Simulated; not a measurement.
# SnSeS (P3m1): further runs

One crystal, SnSeS, is run at these levels: PBEsol+D3(BJ)-ATM, PBEsol+D4; tasks: relaxation of cell and atoms.

Program: an electronic-structure code. These are calculated values, not measurements. Logs are shortened: lines on timing, memory, paths and dates and some standing lists are left out, and cuts for length are marked.

## (1) Starting point

It takes space group P3m1 (No. 156, trigonal). The conventional cell has a = 3.760 Å, b = 3.760 Å, c = 6.364 Å, α = 90.00°, β = 90.00°, γ = 120.00°. Around Sn (site symmetry 3m) lie 3 S at 2.61 Å and 3 Se at 2.69 Å. Around Se (site symmetry 3m) lie 3 Sn at 2.69 Å. S (site symmetry 3m) has 3 Sn at 2.61 Å as nearest neighbours.

The cell comes from a database or a generator and needn't be the stable form of this composition.

## (2) Relaxation of cell and atoms, PBEsol+D3(BJ)-ATM

input.yaml

```yaml
crystal:
  lattice:
    - [3.76020271, 0.0, 0.0]
    - [-1.880101355, 3.2564310702, 0.0]
    - [0.0, 0.0, 6.36402501]
  atoms:
    - { symbol: Sn, position: [0.3333333333, 0.6666666667, 0.00764606] }
    - { symbol: Se, position: [0.0, 0.0, 0.7577104] }
    - { symbol: S, position: [0.6666666667, 0.3333333333, 0.23464454] }
hamiltonian:
  xc: pbesol
  pseudopotentials: { kind: paw }
  dispersion: d3bjatm
kpoints:
  mp_grid: { grid: [8, 8, 4] }
scf:
  occupations: { method: fermi_dirac, width: 0.05 }
output:
  forces: true
  stress: true
  eigenvalues: true
  write_density: true
  write_potential: true
  elf: true
  volumetric_format: npy
relax:
  f_tol: 0.01
  max_steps: 40
  cell: { stress_tol: 0.05 }
```

Potentials or basis: built-in PAW.

On the command line:

```console
> dft run input.yaml --threads 2 --pin off --max-ram 5632MiB --backend cpu --events-out ev --progress --plain --runs-dir out
```

Log:

```text
Warning: RAYON_NUM_THREADS=2 ignored (pool sized by the plan → 2); use --threads N
Engine: dft, x86_64-unknown-linux-gnu
Pseudopotentials: kind: paw
Pseudopotential: Sn, paw, valence charge 14, recommended cutoff 420 eV (normal), Sn.paw
Pseudopotential: Se, paw, valence charge 16, recommended cutoff 420 eV (normal), Se.paw
Pseudopotential: S, paw, valence charge 6, recommended cutoff 420 eV (normal), S.paw
Functional definition: PBEsol
  exchange = pbesol_x
  correlation = pbesol_c
Crystal: 3 atoms, lattice volume = 77.926 Å³
Basis set: ecut = 420 eV, 1533 PW (Γ), exchange–correlation on 54×54×90 points (8 copies of the dense FFT grid, shifted against one another)
Bands: 22, of which v1, the nominal top of the filled ones, is band 18 counted from 1 (17 counted from 0)
Symmetry: 6 space group operations
Space group: P3m1 (ITA 156), of the structure as read, at distance tolerance 4.3e-5 Å
k-points: 35 of 256 (time reversal used)
Non-local potential: Sn, projectors of the file, l = 0: 2, l = 1: 2, l = 2: 2, l = 3: 2
Non-local potential: Se, projectors of the file, l = 0: 2, l = 1: 2, l = 2: 3, l = 3: 1
Non-local potential: S, projectors of the file, l = 0: 2, l = 1: 2, l = 2: 2
PAW form: soft (Blöchl's): semilocal exchange-correlation on the pseudo side does not see the compensation charge
PAW frozen core: Sn, regenerated for the run's functional, and the local potential with it (the file was generated under x = pbe(κ = 0.804, μ = 0.2195149727645171), c = pbe(β = 0.06672455060314922))
PAW frozen core: Se, regenerated for the run's functional, and the local potential with it (the file was generated under x = pbe(κ = 0.804, μ = 0.2195149727645171), c = pbe(β = 0.06672455060314922))
PAW frozen core: S, regenerated for the run's functional, and the local potential with it (the file was generated under x = pbe(κ = 0.804, μ = 0.2195149727645171), c = pbe(β = 0.06672455060314922))
PAW one-centre angular grid: Sn, 590 points (default); XC on 64 Gauss nodes
PAW one-centre angular grid: Se, 590 points (default); XC on 64 Gauss nodes
PAW one-centre angular grid: S, 110 points (default); XC on 64 Gauss nodes
Initial density: superposition of atomic densities (neutral atoms: chi_scale 0, normalization atom), corrected by the library's trained network
Initial wavefunctions: pseudopotential atomic-orbital guess
Functional: x = pbesol(κ = 0.804, μ = 0.12345679012345678), c = pbesol(β = 0.046)
SCF iter   1: F=—  HF=-12260.789776 eV  |F-HF|=—  |Δ(HF+E_count)|=         —  Δρ=3.85e-3  dr2=2.17e-2  ethr=1.77e-3  ⟨swp⟩=6.2  Hψ=3805  notcnv=0
preconditioner: auto → Resta (q_TF=auto, 2.399 Å⁻¹)  ε∞=2.9  [insulator: Δε(μ)=0.948 eV  Ē_g=15.651 eV  σ=0.050 eV  W_gap=1.00  n_scr=22 (ndim 8)  ℏωp=21.4 eV  f_vac=0.101  D(μ)=0.00/eV (n_scr^D=0)  ε∞_Penn≈2.9]
SCF iter   2: F=—  HF=-12260.782868 eV  |F-HF|=—  |Δ(HF+E_count)|=   6.91e-3  Δρ=1.29e-3  dr2=1.31e-3  ethr=6.04e-5  ⟨swp⟩=2.1  Hψ=1263  notcnv=0
SCF iter   3: F=—  HF=-12260.782638 eV  |F-HF|=—  |Δ(HF+E_count)|=   2.30e-4  Δρ=5.08e-4  dr2=2.10e-4  ethr=3.64e-6  ⟨swp⟩=2.0  Hψ=1225  notcnv=0
SCF iter   4: F=—  HF=-12260.782681 eV  |F-HF|=—  |Δ(HF+E_count)|=   4.28e-5  Δρ=2.06e-4  dr2=3.30e-5  ethr=5.82e-7  ⟨swp⟩=2.0  Hψ=1363  notcnv=0
SCF iter   5: F=—  HF=-12260.782670 eV  |F-HF|=—  |Δ(HF+E_count)|=   1.04e-5  Δρ=5.03e-5  dr2=2.85e-6  ethr=9.16e-8  ⟨swp⟩=2.2  Hψ=1130  notcnv=0
SCF iter   6: F=—  HF=-12260.782672 eV  |F-HF|=—  |Δ(HF+E_count)|=   2.20e-6  Δρ=1.83e-5  dr2=3.22e-7  ethr=7.92e-9  ⟨swp⟩=2.0  Hψ=1400  notcnv=0
[... 82 lines left out ...]
SCF converged after 7 iterations
Free energy (F): -12260.880430 eV
Harris-Foulkes:  -12260.880430 eV  (|F-HF|=3.64e-12)
Internal energy: -12260.880390 eV  (E = F + TS)
E sigma→0 (E₀):  -12260.880410 eV
Entropy (-TS):   -0.000040 eV (-0.013 meV/atom)
Fermi energy:    8.863334 eV
--- Per-component energies (eV) ---
  E_band       = -463.436956
  E_kinetic    = 413.883123
  E_local      = -3783.769348  (includes V_loc(G=0)·N_el)
  E_nonlocal   = -592.690266
  E_hartree    = 1965.270616
  E_xc         = -577.724019
  E_vxc        = -281.565674  (∫ρ·V_xc dr)
  E_paw        = -6522.241851  (= ΣΔE_a)
  E_vpaw       = -149.835435  (= ΣTr[D̂ρ^β])
  E_aug_tail   = -0.000598  (compensation charges beyond the density's cutoff)
  E_ewald      = -3164.037364
  E_disp       = -0.925921  (pairwise vdW)
  E_core_change = 1.355240  (= ΣΔE_core)
  E_smearing   = -0.000040  (= −TS)
  E_closure    = 0.000000  (closes the sum)
  Σ components = -12260.880430   (vs F -12260.880430, Δ=0.00e0)
--- Forces (eV/Å), atoms counted from 1 ---
  atom   1  Sn    -0.00000000    -0.00000000     0.00343643
  atom   2  Se     0.00000000    -0.00000000     0.00349015
  atom   3  S      0.00000000     0.00000000    -0.00692584
  max |Σ_I F_I| component: 7.40e-7 eV/Å
--- Stress (GPa, compression-positive) ---
       -0.027956       0.000000       0.000000
        0.000000      -0.027956       0.000000
        0.000000       0.000000      -0.046346
  P = ⅓ Tr σ = -0.0341 GPa (-0.341 kbar)
--- Band table (eV; the first three rows and the last of 35) ---
  k-point 0: bands = ["-38.4430", "-38.4430", "-38.4334", "-38.4334", "-38.4287", "-12.8244", "-12.8244", "-12.7832", "-12.7615", "-12.7615", "-5.8325", "-3.7146", "1.8738", "7.2744", "7.2744", "8.1354", "8.1354", "8.4488", "9.5508", "11.5332", "13.2958", "13.2958"]
  k-point 1: bands = ["-38.4430", "-38.4430", "-38.4334", "-38.4334", "-38.4287", "-12.8244", "-12.8244", "-12.7830", "-12.7616", "-12.7616", "-5.6841", "-4.0434", "2.5179", "7.0330", "7.2440", "7.2440", "8.2242", "8.2242", "10.5345", "11.6086", "13.0412", "13.0412"]
  k-point 2: bands = ["-38.4430", "-38.4430", "-38.4334", "-38.4334", "-38.4287", "-12.8244", "-12.8244", "-12.7827", "-12.7616", "-12.7616", "-5.4689", "-4.4181", "3.4217", "5.8012", "7.2180", "7.2180", "8.3119", "8.3119", "11.0942", "11.6565", "12.8093", "12.8093"]
  k-point 34: bands = ["-38.4426", "-38.4423", "-38.4336", "-38.4335", "-38.4282", "-12.8628", "-12.8288", "-12.7724", "-12.7507", "-12.7378", "-3.5267", "-3.3632", "0.9735", "3.5429", "3.9793", "4.6624", "7.9355", "8.0946", "10.8446", "12.8781", "13.1191", "14.4762"]
--- Relaxed structure (6 steps of the walk, 6 accepted, 1 SCFs on fresh bases) ---
  F+E_penalty+E_count = -12260.88043016 eV   max|allowed force component| = 6.926e-3 eV/Å   (the final SCF, on the basis selected at the relaxed cell)
  cell:  # Å, volume = 67.9751 Å³
    - [3.7115324727886763, 4.521252904828877e-34, 2.2606264524144386e-34]
    - [-1.8557662363943381, 3.2142814084058697, 1.4765944192940055e-32]
    - [3.8260392832702926e-34, 2.907789855285422e-32, 5.697870340209411]
  atoms:
    - { symbol: Sn, position: [0.3333333333333333, 0.6666666666666666, 0.008179947571167318] }
    - { symbol: Se, position: [4.1114465918228255e-33, 8.109073673077663e-33, 0.7272714648952301] }
    - { symbol: S, position: [0.6666666666666666, 0.3333333333333333, 0.26454958753360247] }
```

v_z.tsv:

```text
# z_ang	v_es[eV]	v_tot[eV]
# format = dft-planar-average/11
# xc	pbesol
# density_cutoff_ev	1680
# datasets	Sn=:simpson_from_first_knot:soft:shift=-491537	Se=:simpson_from_first_knot:soft:shift=-935943	S=:simpson_from_first_knot:soft:shift=-322627
# lattice	3.711532473	0.000000000	0.000000000
# lattice	-1.855766236	3.214281408	0.000000000
# lattice	0.000000000	0.000000000	5.697870340
# sites	3
# site	50	0.000000000	2.142854272	0.046608281
# site	34	0.000000000	0.000000000	4.143898509
# site	16	1.855766236	1.071427136	1.507369248
0.000000	7.236884e0	-5.819663e0
0.142447	7.100191e0	-5.928843e0
0.284894	6.347774e0	-6.381188e0
0.427340	5.312158e0	-6.942152e0
0.569787	4.409281e0	-7.339255e0
0.712234	3.799763e0	-7.537508e0
[... 32 lines left out ...]
5.412977	5.776926e0	-6.546061e0
5.555424	6.706853e0	-6.089359e0
```

It took 35 s on 2 threads of AMD EPYC (Zen 3), shared host; peak memory 0.47 GiB.

What came out:

```yaml
Free_energy: -12260.8804 eV
Relaxed_volume: 22.66 Å³/atom
Relaxed_cell: a = 3.712 Å, b = 3.712 Å, c = 5.698 Å, α = 90.00°, β = 90.00°, γ = 120.00°
Space_group_after_relaxing_to_0.05_Å: P3m1 (No. 156)
Energy_gained_by_relaxing: 32.6 meV/atom
Ionic_steps: 7
Pressure_after_relaxing: 0.0 GPa
Largest_force_after_relaxing: 0.007 eV/Å
Band_gap_on_the_k_mesh: 0.73 eV, indirect (least direct gap 1.10 eV)
```

Forces on the atoms (eV/Å):
```
Sn   0.000  0.000  0.003
Se   0.000  0.000  0.003
S    0.000  0.000 -0.007
```

Step by step:
| step | energy change (eV) | largest force (eV/Å) | volume (Å³) |
| --- | --- | --- | --- |
| 1 | 0.0000 | 0.0622 | 77.93 |
| 2 | -0.0076 | 0.4943 | 67.83 |
| 3 | -0.0761 | 0.2150 | 70.51 |
| 4 | -0.0967 | 0.0625 | 68.58 |
| 5 | -0.0994 | 0.0085 | 67.66 |
| 6 | -0.0995 | 0.0078 | 67.98 |
| 7 | -0.0978 | 0.0069 | 67.98 |

Final structure:
```cif
data_structure
_symmetry_space_group_name_H-M 'P 1'
_symmetry_Int_Tables_number 1
_cell_length_a 3.7115
_cell_length_b 3.7115
_cell_length_c 5.6979
_cell_angle_alpha 90.000
_cell_angle_beta 90.000
_cell_angle_gamma 120.000
_cell_volume 67.98
loop_
_atom_site_label
_atom_site_type_symbol
_atom_site_fract_x
_atom_site_fract_y
_atom_site_fract_z
_atom_site_occupancy
Sn1 Sn 0.33333 0.66667 0.00818 1
Se1 Se 0.00000 0.00000 0.72727 1
S1 S 0.66667 0.33333 0.26455 1
```

Caveat: the plane-wave basis is chosen anew once the cell has moved, so the energies of steps on either side of that aren't comparable; spin-orbit coupling is left out, which moves the levels of the heavy elements; the PAW data sets come from PBE, with cores solved anew for the run's functional, which leaves a small shift of forces and pressure. A k mesh can miss the band edges.

## (3) Relaxation of cell and atoms, PBEsol+D4

Edit input.yaml of step 2 so:

```diff
@@ -12,3 +12,3 @@
   pseudopotentials: { kind: paw }
-  dispersion: d3bjatm
+  dispersion: d4
 kpoints:
```

Potentials or basis: built-in PAW.

On the command line:

```console
> dft run input.yaml --threads 2 --pin off --max-ram 5632MiB --backend cpu --events-out ev --progress --plain --runs-dir out
```

Run time: 41 s. Hardware: 2 threads of AMD EPYC (Zen 3), shared host; peak memory 0.47 GiB.

It converged, with:

| Item | Value |
| --- | --- |
| Free energy | -12260.6487 eV |
| Relaxed volume | 23.03 Å³/atom |
| Relaxed cell | a = 3.717 Å, b = 3.717 Å, c = 5.776 Å, α = 90.00°, β = 90.00°, γ = 120.00° |
| Space group after relaxing (to 0.05 Å) | P3m1 (No. 156) |
| Energy gained by relaxing | 23.0 meV/atom |
| Ionic steps | 7 |
| Pressure after relaxing | 0.0 GPa |
| Largest force after relaxing | 0.004 eV/Å |
| Band gap on the k mesh | 0.81 eV, indirect (least direct gap 1.16 eV) |

Forces in eV/Å, atoms in the order of the input:
```
Sn   0.000  0.000  0.001
Se   0.000  0.000 -0.004
S    0.000  0.000  0.003
```

Step by step:
```
step  energy change (eV)  largest force (eV/Å)  volume (Å³)
   1              0.0000                0.0594        77.93
   2             -0.0349                0.1489        74.42
   3             -0.0539                0.0237        71.86
   4             -0.0671                0.0111        68.95
   5             -0.0698                0.0444        68.82
   6             -0.0705                0.0034        69.10
   7             -0.0689                0.0042        69.10
```

Final structure:
```
Sn Se S
1.0
     3.71683    0.00000    0.00000
    -1.85841    3.21887    0.00000
     0.00000    0.00000    5.77553
Sn Se S
1 1 1
Direct
  0.33333 0.66667 0.00813
  0.00000 0.00000 0.73096
  0.66667 0.33333 0.26090
```

Levels at points of the mesh, in eV from the valence-band top:
```tsv
k point	band 14	band 15	band 16	band 17	band 18	band 19	band 20	band 21	band 22
(0.00, 0.00, 0.00)	-1.14	-1.14	-0.27	-0.27	-0.05	1.11	3.10	4.84	4.84
(0.00, 0.00, -0.50)	-2.55	-1.19	-1.19	-0.12	-0.12	2.60	3.20	4.41	4.41
(0.00, -0.50, 0.00)	-4.58	-3.37	-2.88	-1.71	-0.37	1.32	3.75	5.07	5.22
(0.00, -0.50, -0.50)	-5.31	-2.60	-2.06	-1.13	-0.99	0.91	4.04	4.75	5.86
```

Caveat: the plane-wave basis is chosen anew once the cell has moved, so the energies of steps on either side of that aren't comparable; spin-orbit coupling is left out, which moves the levels of the heavy elements; the PAW data sets come from PBE, with cores solved anew for the run's functional, which leaves a small shift of forces and pressure. A k mesh can miss the band edges.
